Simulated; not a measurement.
# NbTe2 under changes of volume

One of the cells (28.563 Å³/atom); the others are scaled copies at fixed shape and fractional positions:

```
Te Nb
1.0
     3.72046    0.00000    0.00000
    -1.86023    3.22202    0.00000
     0.00000    0.00000    7.14827
Te Nb
2 1
Direct
  0.33333 0.66667 0.25437
  0.66667 0.33333 0.74563
  0.00000 0.00000 0.00000
```

Measurements of this composition are mostly on another form, of space group No. 12.

- Program: an electronic-structure code
- Functional: PBEsol
- Potentials or basis: built-in PAW
- Cutoff: 420 eV (not typed: the program's choice for these potentials)
- k mesh: 8 × 8 × 4
- Occupations: fermi-dirac, width 0.05 eV
- Spin: no spin polarisation

| volume (Å³/atom) | energy over the lowest point (meV/atom) | pressure (GPa) | largest force (eV/Å) |
| --- | --- | --- | --- |
| 26.849 | ? | ? | ? |
| 27.421 | 0.00 | -0.4 | 0.356 |
| 27.992 | 4.71 | -2.1 | 0.103 |
| 28.563 | 14.87 | -3.5 | 0.131 |
| 29.134 | 29.88 | -4.8 | 0.349 |
| 29.706 | 49.22 | -5.9 | 0.551 |
| 30.277 | 72.44 | -7.0 | 0.739 |

Q: What does the run at 26.849 Å³/atom give?

A: Energy over the lowest point 1.37 meV/atom; pressure 1.4 GPa; largest force 0.628 eV/Å.

Worked out: A Birch-Murnaghan fit of order 3 (a polynomial in V^(-2/3)) to the other rows has its minimum at 27.26 Å³/atom, just outside them, with B0 = V·E''(V) = 84 GPa and B' = 4.4 at fixed shape and positions, which overstates the stiffness. It gives 1.37 meV/atom at 26.849 Å³/atom, against the run's 1.37, and -dE/dV = 1.3 GPa, against 1.4.

Energies are extrapolated to zero smearing.

Caveats: this functional lacks dispersion, which binds the layers, so the pressure and a relaxed spacing across them are unreliable; the PAW data sets come from PBE, with cores solved anew for the run's functional, which leaves a small shift of forces and pressure.

Timing: 7 timed runs behind this (PBEsol single point; inputs of 3 atoms) took 3.2 to 5.6 s of wall time each (median 3.5 s), on one thread of Intel Xeon at 2.3 GHz. Launch command: `dft run input.yaml --threads 1 --pin off --max-ram 3584MiB --backend cpu --events-out ev --progress --plain --runs-dir out`. The hosts were shared, and the program was a development build.
